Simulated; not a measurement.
# BaPbO3 (Pm-3m): equation of state

Aim: energy against volume of BaPbO3 in PBEsol, for its equilibrium volume and stiffness.

All numbers are computed with an electronic-structure code; they aren't measurements. Logs are shortened: lines on timing, memory, paths and dates and some standing lists are left out, and cuts for length are marked.

## (1) The crystal as given

It takes space group Pm-3m (No. 221, cubic). The conventional cell has a = 4.362 Å, b = 4.362 Å, c = 4.362 Å, α = 90.00°, β = 90.00°, γ = 90.00°. Pb (site symmetry m-3m) has 6 O at 2.18 Å as nearest neighbours. Ba (site symmetry m-3m) has 12 O at 3.08 Å as nearest neighbours. O (site symmetry 4/mmm) is surrounded by 2 Pb at 2.18 Å.

The cell comes from a database or a generator and needn't be the stable form of this composition.

## (2) Single point, PBEsol, 15.61 Å³/atom (volume scaled by 0.94)

Contents of input.yaml:

```yaml
crystal:
  lattice:
    - [4.2731710947, 0.0, 0.0]
    - [0.0, 4.2731710947, 0.0]
    - [0.0, 0.0, 4.2731710947]
  atoms:
    - { symbol: Pb, position: [0.0, 0.0, 0.0] }
    - { symbol: Ba, position: [0.5, 0.5, 0.5] }
    - { symbol: O, position: [0.5, 0.0, 0.0] }
    - { symbol: O, position: [0.0, 0.0, 0.5] }
    - { symbol: O, position: [0.0, 0.5, 0.0] }
hamiltonian:
  xc: pbesol
  pseudopotentials: { kind: paw }
kpoints:
  mp_grid: { grid: [6, 6, 6] }
scf:
  occupations: { method: fermi_dirac, width: 0.05 }
output:
  forces: true
  stress: true
  eigenvalues: true
  write_density: true
  write_potential: true
  elf: true
  volumetric_format: npy
```

Potentials or basis: built-in PAW.

On the command line:

```bash
$ dft run input.yaml --threads 2 --pin off --max-ram 5632MiB --backend cpu --events-out ev --progress --plain --runs-dir out
```

Log:

```text
Warning: RAYON_NUM_THREADS=2 ignored (pool sized by the plan → 2); use --threads N
Engine: dft, aarch64-unknown-linux-gnu
Pseudopotentials: kind: paw
Pseudopotential: Pb, paw, valence charge 14, recommended cutoff 420 eV (normal), Pb.paw
Pseudopotential: Ba, paw, valence charge 10, recommended cutoff 420 eV (normal), Ba.paw
Pseudopotential: O, paw, valence charge 6, recommended cutoff 420 eV (normal), O.paw
Functional definition: PBEsol
  exchange = pbesol_x
  correlation = pbesol_c
Crystal: 5 atoms, lattice volume = 78.028 Å³
Basis set: ecut = 420 eV, 1503 PW (Γ), exchange–correlation on 60×60×60 points (8 copies of the dense FFT grid, shifted against one another)
Bands: 26, of which v1, the nominal top of the filled ones, is band 21 counted from 1 (20 counted from 0)
Symmetry: 48 space group operations
Space group: Pm-3m (ITA 221), of the structure as read, at distance tolerance 4.3e-5 Å
k-points: 20 of 216
Non-local potential: Pb, projectors of the file, l = 0: 2, l = 1: 2, l = 2: 2, l = 3: 2
Non-local potential: Ba, projectors of the file, l = 0: 3, l = 1: 2, l = 2: 2, l = 3: 2
Non-local potential: O, projectors of the file, l = 0: 2, l = 1: 2, l = 2: 1
PAW form: soft (Blöchl's): semilocal exchange-correlation on the pseudo side does not see the compensation charge
PAW frozen core: Pb, regenerated for the run's functional, and the local potential with it (the file was generated under x = pbe(κ = 0.804, μ = 0.2195149727645171), c = pbe(β = 0.06672455060314922))
PAW frozen core: Ba, regenerated for the run's functional, and the local potential with it (the file was generated under x = pbe(κ = 0.804, μ = 0.2195149727645171), c = pbe(β = 0.06672455060314922))
PAW frozen core: O, regenerated for the run's functional, and the local potential with it (the file was generated under x = pbe(κ = 0.804, μ = 0.2195149727645171), c = pbe(β = 0.06672455060314922))
PAW one-centre angular grid: Pb, 590 points (default); XC on 64 Gauss nodes
PAW one-centre angular grid: Ba, 194 points (default); XC on 64 Gauss nodes
PAW one-centre angular grid: O, 110 points (default); XC on 64 Gauss nodes
Initial density: superposition of atomic densities (neutral atoms: chi_scale 0, normalization atom), corrected by the library's trained network
Initial wavefunctions: pseudopotential atomic-orbital guess
Functional: x = pbesol(κ = 0.804, μ = 0.12345679012345678), c = pbesol(β = 0.046)
SCF iter   1: F=—  HF=-19301.176224 eV  |F-HF|=—  |Δ(HF+E_count)|=         —  Δρ=1.53e-2  dr2=1.58e-1  ethr=1.77e-3  ⟨swp⟩=9.8  Hψ=3300  notcnv=0
preconditioner: auto → Resta (q_TF=auto, 2.461 Å⁻¹)  ε∞=4.1  [insulator: Δε(μ)=0.166 eV  Ē_g=15.584 eV  σ=0.050 eV  W_gap=0.67  n_scr=18 (ndim 8)  ℏωp=27.2 eV  f_vac=0.001  D(μ)=0.54/eV (n_scr^D=0)  ε∞_Penn≈4.1]
SCF iter   2: F=—  HF=-19301.135718 eV  |F-HF|=—  |Δ(HF+E_count)|=   4.05e-2  Δρ=4.07e-3  dr2=1.45e-2  ethr=3.76e-4  ⟨swp⟩=2.7  Hψ=952  notcnv=0  defer=15
SCF iter   3: F=—  HF=-19301.132292 eV  |F-HF|=—  |Δ(HF+E_count)|=   3.43e-3  Δρ=1.03e-3  dr2=4.95e-4  ethr=3.45e-5  ⟨swp⟩=2.4  Hψ=801  notcnv=0  defer=16
SCF iter   4: F=—  HF=-19301.132260 eV  |F-HF|=—  |Δ(HF+E_count)|=   3.18e-5  Δρ=2.07e-4  dr2=4.72e-5  ethr=1.18e-6  ⟨swp⟩=2.2  Hψ=790  notcnv=0  defer=16
SCF iter   5: F=—  HF=-19301.132081 eV  |F-HF|=—  |Δ(HF+E_count)|=   1.79e-4  Δρ=4.81e-5  dr2=2.66e-6  ethr=1.12e-7  ⟨swp⟩=2.0  Hψ=674  notcnv=0  defer=16
SCF iter   6: F=—  HF=-19301.132081 eV  |F-HF|=—  |Δ(HF+E_count)|=   4.32e-7  Δρ=1.08e-5  dr2=1.13e-7  ethr=6.32e-9  ⟨swp⟩=2.0  Hψ=781  notcnv=0  defer=16
SCF iter   7: F=-19301.132081 eV  HF=-19301.132081 eV  |F-HF|=1.03e-8  |Δ(HF+E_count)|=   1.38e-8  Δρ=4.53e-6  dr2=1.25e-8  ethr=2.38e-10  ⟨swp⟩=17.3  Hψ=4801  notcnv=0
SCF 1 converged in 7 iterations: F = -19301.132081 eV  dr2 = 1.25e-8
SCF converged after 7 iterations
Free energy (F): -19301.132081 eV
Harris-Foulkes:  -19301.132081 eV  (|F-HF|=1.03e-8)
Internal energy: -19301.128539 eV  (E = F + TS)
E sigma→0 (E₀):  -19301.130310 eV
Entropy (-TS):   -0.003543 eV (-0.709 meV/atom)
Fermi energy:    9.286363 eV
--- Per-component energies (eV) ---
  E_band       = -14.996473
  E_kinetic    = 985.501158
  E_local      = -2332.225955  (includes V_loc(G=0)·N_el)
  E_nonlocal   = 560.962881
  E_hartree    = 907.704547
  E_xc         = -601.863241
  E_vxc        = -546.338588  (∫ρ·V_xc dr)
  E_paw        = -15865.070871  (= ΣΔE_a)
  E_vpaw       = -498.308481  (= ΣTr[D̂ρ^β])
  E_aug_tail   = 0.007230  (compensation charges beyond the density's cutoff)
  E_ewald      = -2956.463701
  E_core_change = 0.319413  (= ΣΔE_core)
  E_smearing   = -0.003543  (= −TS)
  E_closure    = 0.000000  (closes the sum)
  Σ components = -19301.132081   (vs F -19301.132081, Δ=0.00e0)
--- Forces (eV/Å), atoms counted from 1 ---
  atom   1  Pb    -0.00000000     0.00000000     0.00000000
  atom   2  Ba    -0.00000000     0.00000000     0.00000000
  atom   3  O      0.00000000    -0.00000000    -0.00000000
  atom   4  O      0.00000000     0.00000000    -0.00000000
  atom   5  O      0.00000000    -0.00000000    -0.00000000
  max |Σ_I F_I| component: 1.88e-29 eV/Å
--- Stress (GPa, compression-positive) ---
        0.678231      -0.000000       0.000000
       -0.000000       0.678231       0.000000
        0.000000       0.000000       0.678231
  P = ⅓ Tr σ = 0.6782 GPa (6.782 kbar)
--- Band table (eV; the first three rows and the last of 20) ---
  k-point 0: bands = ["-16.0679", "-8.5181", "-8.5181", "-8.2971", "-5.8593", "-5.8593", "-5.8593", "-3.4311", "-3.4311", "-1.2295", "-1.2295", "-1.2295", "4.9139", "4.9139", "4.9139", "7.4758", "8.1477", "8.1477", "8.1477", "8.5251", "8.5251", "8.5251", "13.8129", "13.8129", "15.5470", "16.1596"]
  k-point 1: bands = ["-16.0565", "-8.5155", "-8.4630", "-8.1734", "-5.8720", "-5.8720", "-5.8589", "-3.9172", "-3.4290", "-1.1920", "-1.1920", "-1.1537", "4.5494", "4.9050", "4.9050", "7.4659", "7.9873", "8.1002", "8.1002", "8.4690", "8.4690", "9.4047", "14.1943", "14.2114", "16.0525", "16.2083"]
  k-point 2: bands = ["-16.0335", "-8.5104", "-8.5031", "-7.6099", "-5.8972", "-5.8972", "-5.8581", "-4.9772", "-3.4248", "-1.1152", "-1.1152", "-1.0578", "4.1680", "4.8725", "4.8725", "7.1640", "7.7001", "8.0356", "8.0356", "8.3589", "8.3589", "11.3706", "14.9903", "15.0845", "16.3150", "16.9577"]
  k-point 19: bands = ["-15.9588", "-7.0745", "-7.0745", "-7.0745", "-6.3513", "-6.3513", "-5.9676", "-5.9676", "-5.9676", "-1.4839", "-1.4839", "-1.4839", "-0.2796", "7.7754", "7.7754", "7.7754", "9.0725", "9.0725", "9.0725", "9.1678", "9.1678", "13.9385", "13.9385", "13.9385", "15.9968", "18.1436"]
```

Wall time 2.3 s (2 threads of Arm Neoverse V1, shared host); peak memory 0.34 GiB.

Results:

- Free energy: -19301.1321 eV
- Pressure: 0.7 GPa
- Band gap on the k mesh: none (metal or under the smearing width)

Caveat: the pressure holds a Pulay correction of +0.5 GPa for the finite cutoff; the PAW data sets come from PBE, with cores solved anew for the run's functional, which leaves a small shift of forces and pressure.

## (3) Single point, PBEsol, 15.94 Å³/atom (volume scaled by 0.96)

input.yaml, as its differences from that of step 2:

```diff
@@ -2,5 +2,5 @@
   lattice:
-    - [4.2731710947, 0.0, 0.0]
-    - [0.0, 4.2731710947, 0.0]
-    - [0.0, 0.0, 4.2731710947]
+    - [4.3032648404, 0.0, 0.0]
+    - [0.0, 4.3032648404, 0.0]
+    - [0.0, 0.0, 4.3032648404]
   atoms:
```

Potentials or basis: built-in PAW.

On the command line:

```bash
$ dft run input.yaml --threads 2 --pin off --max-ram 5632MiB --backend cpu --events-out ev --progress --plain --runs-dir out
```

Log:

```text
Warning: RAYON_NUM_THREADS=2 ignored (pool sized by the plan → 2); use --threads N
Engine: dft, aarch64-unknown-linux-gnu
Pseudopotentials: kind: paw
Pseudopotential: Pb, paw, valence charge 14, recommended cutoff 420 eV (normal), Pb.paw
Pseudopotential: Ba, paw, valence charge 10, recommended cutoff 420 eV (normal), Ba.paw
Pseudopotential: O, paw, valence charge 6, recommended cutoff 420 eV (normal), O.paw
[... 54 lines left out ...]
  Σ components = -19301.126484   (vs F -19301.126484, Δ=0.00e0)
--- Forces (eV/Å), atoms counted from 1 ---
  atom   1  Pb    -0.00000000    -0.00000000     0.00000000
  atom   2  Ba     0.00000000    -0.00000000     0.00000000
  atom   3  O      0.00000000    -0.00000000     0.00000000
  atom   4  O      0.00000000     0.00000000     0.00000000
  atom   5  O      0.00000000    -0.00000000     0.00000000
  max |Σ_I F_I| component: 2.68e-29 eV/Å
--- Stress (GPa, compression-positive) ---
       -1.671414      -0.000000       0.000000
        0.000000      -1.671414       0.000000
        0.000000       0.000000      -1.671414
  P = ⅓ Tr σ = -1.6714 GPa (-16.714 kbar)
--- Band table (eV; the first three rows and the last of 20) ---
  k-point 0: bands = ["-16.4190", "-8.7147", "-8.7147", "-8.4788", "-6.1700", "-6.1700", "-6.1700", "-3.8204", "-3.8204", "-1.5682", "-1.5682", "-1.5682", "4.6935", "4.6935", "4.6935", "6.9886", "7.9008", "7.9008", "7.9008", "8.2473", "8.2473", "8.2473", "13.5098", "13.5098", "15.1161", "15.8043"]
  k-point 1: bands = ["-16.4089", "-8.7123", "-8.6549", "-8.3625", "-6.1815", "-6.1815", "-6.1696", "-4.2767", "-3.8185", "-1.5345", "-1.5345", "-1.5023", "4.2708", "4.6878", "4.6878", "7.1290", "7.7448", "7.8527", "7.8527", "8.1941", "8.1941", "9.0164", "13.8791", "13.8964", "15.6123", "15.8532"]
  k-point 2: bands = ["-16.3886", "-8.7075", "-8.6835", "-7.8208", "-6.2042", "-6.2042", "-6.1689", "-5.2856", "-3.8146", "-1.4659", "-1.4659", "-1.4168", "3.8383", "4.6644", "4.6644", "6.9026", "7.4691", "7.7877", "7.7877", "8.0870", "8.0870", "10.9167", "14.6504", "14.7306", "15.9602", "16.5654"]
  k-point 19: bands = ["-16.3218", "-7.2988", "-7.2988", "-7.2988", "-6.6263", "-6.6263", "-6.2674", "-6.2674", "-6.2674", "-1.8103", "-1.8103", "-1.8103", "-0.4604", "7.4837", "7.4837", "7.4837", "8.7950", "8.7950", "8.7950", "8.8171", "8.8171", "13.5785", "13.5785", "13.5785", "15.4472", "17.7285"]
```

rho_z.tsv:

```text
# z_ang	rho[e/angstrom^3]
# format = dft-planar-average/11
# lattice	4.303264840	0.000000000	0.000000000
# lattice	0.000000000	4.303264840	0.000000000
# lattice	0.000000000	0.000000000	4.303264840
# sites	5
# site	82	0.000000000	0.000000000	0.000000000
# site	56	2.151632420	2.151632420	2.151632420
# site	8	2.151632420	0.000000000	0.000000000
# site	8	0.000000000	0.000000000	2.151632420
# site	8	0.000000000	2.151632420	0.000000000
0.000000	1.339427e0
0.143442	1.257165e0
0.286884	1.034866e0
0.430326	7.507788e-1
0.573769	4.997276e-1
0.717211	3.262496e-1
[... 22 lines left out ...]
4.016381	1.034866e0
4.159823	1.257165e0
```

It took 2.3 s on 2 threads of Arm Neoverse V1, shared host; peak memory 0.34 GiB.

Results:

```
Free energy            : -19301.1265 eV
Pressure               : -1.7 GPa
Band gap on the k mesh : none (metal or under the smearing width)
```

Caveat: the pressure holds a Pulay correction of +0.5 GPa for the finite cutoff; the PAW data sets come from PBE, with cores solved anew for the run's functional, which leaves a small shift of forces and pressure.

## (4) Single point, PBEsol, 16.27 Å³/atom (volume scaled by 0.98)

input.yaml, as its differences from that of step 3:

```diff
@@ -2,5 +2,5 @@
   lattice:
-    - [4.3032648404, 0.0, 0.0]
-    - [0.0, 4.3032648404, 0.0]
-    - [0.0, 0.0, 4.3032648404]
+    - [4.3329434668, 0.0, 0.0]
+    - [0.0, 4.3329434668, 0.0]
+    - [0.0, 0.0, 4.3329434668]
   atoms:
```

On the command line:

```bash
$ dft run input.yaml --threads 2 --pin off --max-ram 5632MiB --backend cpu --events-out ev --progress --plain --runs-dir out
```

It took 2.3 s on 2 threads of Arm Neoverse V1, shared host; peak memory 0.35 GiB.

The run converged. Its results:

| Item | Value |
| --- | --- |
| Free energy | -19301.0986 eV |
| Pressure | -3.7 GPa |
| Band gap on the k mesh | none (metal or under the smearing width) |

Caveat: the pressure holds a Pulay correction of +0.5 GPa for the finite cutoff; the PAW data sets come from PBE, with cores solved anew for the run's functional, which leaves a small shift of forces and pressure.

## (5) Single point, PBEsol, 16.60 Å³/atom

input.yaml, as its differences from that of step 4:

```diff
@@ -2,5 +2,5 @@
   lattice:
-    - [4.3329434668, 0.0, 0.0]
-    - [0.0, 4.3329434668, 0.0]
-    - [0.0, 0.0, 4.3329434668]
+    - [4.362221, 0.0, 0.0]
+    - [0.0, 4.362221, 0.0]
+    - [0.0, 0.0, 4.362221]
   atoms:
@@ -22,5 +22 @@
   eigenvalues: true
-  write_density: true
-  write_potential: true
-  elf: true
-  volumetric_format: npy
```

On the command line:

```bash
$ dft run input.yaml --threads 2 --pin off --max-ram 5632MiB --backend cpu --events-out ev --progress --plain --runs-dir out
```

Wall time 1.8 s (2 threads of Arm Neoverse V1, shared host); peak memory 0.35 GiB.

The run converged. Its results:

| Quantity | Value |
| --- | --- |
| Free energy | -19301.0508 eV |
| Pressure | -5.5 GPa |
| Band gap on the k mesh | none (metal or under the smearing width) |

Caveat: the pressure holds a Pulay correction of +0.5 GPa for the finite cutoff; the PAW data sets come from PBE, with cores solved anew for the run's functional, which leaves a small shift of forces and pressure.

## (6) Single point, PBEsol, 16.93 Å³/atom (volume scaled by 1.02)

input.yaml, as its differences from that of step 5:

```diff
@@ -2,5 +2,5 @@
   lattice:
-    - [4.362221, 0.0, 0.0]
-    - [0.0, 4.362221, 0.0]
-    - [0.0, 0.0, 4.362221]
+    - [4.3911107227, 0.0, 0.0]
+    - [0.0, 4.3911107227, 0.0]
+    - [0.0, 0.0, 4.3911107227]
   atoms:
```

Potentials or basis: built-in PAW.

On the command line:

```bash
$ dft run input.yaml --threads 2 --pin off --max-ram 5632MiB --backend cpu --events-out ev --progress --plain --runs-dir out
```

It took 1.8 s on 2 threads of Arm Neoverse V1, shared host; peak memory 0.35 GiB.

Results (log left out):

```
Free energy            : -19300.9863 eV
Pressure               : -7.0 GPa
Band gap on the k mesh : none (metal or under the smearing width)
```

Caveat: the pressure holds a Pulay correction of +0.5 GPa for the finite cutoff; the PAW data sets come from PBE, with cores solved anew for the run's functional, which leaves a small shift of forces and pressure.

## (7) Single point, PBEsol, 17.27 Å³/atom (volume scaled by 1.04)

input.yaml, as its differences from that of step 6:

```diff
@@ -2,5 +2,5 @@
   lattice:
-    - [4.3911107227, 0.0, 0.0]
-    - [0.0, 4.3911107227, 0.0]
-    - [0.0, 0.0, 4.3911107227]
+    - [4.4196252277, 0.0, 0.0]
+    - [0.0, 4.4196252277, 0.0]
+    - [0.0, 0.0, 4.4196252277]
   atoms:
@@ -22 +22,5 @@
   eigenvalues: true
+  write_density: true
+  write_potential: true
+  elf: true
+  volumetric_format: npy
```

On the command line:

```bash
$ dft run input.yaml --threads 2 --pin off --max-ram 5632MiB --backend cpu --events-out ev --progress --plain --runs-dir out
```

Run time: 2.2 s. Hardware: 2 threads of Arm Neoverse V1, shared host; peak memory 0.36 GiB.

Results (log left out):

```yaml
Free_energy: -19300.9059 eV
Pressure: -8.4 GPa
Band_gap_on_the_k_mesh: none (metal or under the smearing width)
```

Caveat: the pressure holds a Pulay correction of +0.5 GPa for the finite cutoff; the PAW data sets come from PBE, with cores solved anew for the run's functional, which leaves a small shift of forces and pressure.

## (8) Single point, PBEsol, 17.60 Å³/atom (volume scaled by 1.06)

input.yaml, as its differences from that of step 7:

```diff
@@ -2,5 +2,5 @@
   lattice:
-    - [4.4196252277, 0.0, 0.0]
-    - [0.0, 4.4196252277, 0.0]
-    - [0.0, 0.0, 4.4196252277]
+    - [4.4477764658, 0.0, 0.0]
+    - [0.0, 4.4477764658, 0.0]
+    - [0.0, 0.0, 4.4477764658]
   atoms:
@@ -22,5 +22 @@
   eigenvalues: true
-  write_density: true
-  write_potential: true
-  elf: true
-  volumetric_format: npy
```

On the command line:

```bash
$ dft run input.yaml --threads 2 --pin off --max-ram 5632MiB --backend cpu --events-out ev --progress --plain --runs-dir out
```

It took 1.8 s on 2 threads of Arm Neoverse V1, shared host; peak memory 0.35 GiB.

Results (log left out):

```
Free energy            : -19300.8118 eV
Pressure               : -9.7 GPa
Band gap on the k mesh : none (metal or under the smearing width)
```

Caveat: the pressure holds a Pulay correction of +0.5 GPa for the finite cutoff; the PAW data sets come from PBE, with cores solved anew for the run's functional, which leaves a small shift of forces and pressure.

## (9) Equation of state, PBEsol

Potentials or basis: built-in PAW.

This step only gathers the single runs of the series.

What came out:

- Equilibrium volume: 15.69 Å³/atom
- Bulk modulus: 110 GPa
- Pressure derivative of the bulk modulus: 4.7 (rough: it moves with the points fitted)

Energy against volume, from the lowest point:
| volume (Å³/atom) | energy (meV/atom) |
| --- | --- |
| 15.606 | 0.00 |
| 15.938 | 1.12 |
| 16.270 | 6.70 |
| 16.602 | 16.25 |
| 16.934 | 29.16 |
| 17.266 | 45.23 |
| 17.598 | 64.05 |
